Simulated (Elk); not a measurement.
Hf in Elk: convergence with k mesh

Crystal: Hf.

```xyz
1
Lattice="0.0000 2.2200 2.2200 2.2200 0.0000 2.2200 2.2200 2.2200 0.0000" Properties=species:S:1:pos:R:3 pbc="T T T"
Hf    0.0000    0.0000    0.0000
```

This isn't the form of Hf at room conditions, which is hcp.

- Program: Elk 11.2.3 (patched build)
- Task: convergence study
- Functional: PBEsol
- Potentials or basis: APW+lo
- rgkmax: 8
- k mesh: 2 × 2 × 2
- Occupations: fermi-dirac, width 0.05 eV
- Spin: no spin polarisation

These are the settings of the first run; the series varies k mesh, with any setting tied to it.

Hardware: 4 threads of Arm Neoverse V2, with other jobs on the host.

| k mesh | energy less the tightest run, at zero smearing (meV/atom) | SCF cycles | CPU time (s) | peak memory (GiB) |
| --- | --- | --- | --- | --- |
| 2 × 2 × 2 | -491.68 | 18 | 4.8 | 0.09 |
| 4 × 4 × 4 | 71.02 | 17 | 6 | 0.08 |
| 5 × 5 × 5 | -54.87 | 14 | 5.4 | 0.08 |
| 6 × 6 × 6 | -2.49 | 14 | 6.7 | 0.08 |
| 8 × 8 × 8 | 10.85 | 18 | 12 | 0.08 |
| 10 × 10 × 10 | -3.37 | 17 | 16 | 0.09 |
| 12 × 12 × 12 | -0.97 | 17 | 24 | 0.11 |
| 14 × 14 × 14 | 0.00 | 14 | 26 | 0.1 |

Against the tightest run, the energy stays within 1 meV/atom from 12 × 12 × 12 on. Meshes of other sizes hit other points, so gaps and Fermi surfaces needn't settle smoothly. The tightest run that finished is the yardstick and may itself not be fully converged.

 The run has no spin-orbit coupling, so splittings on Hf are missing.
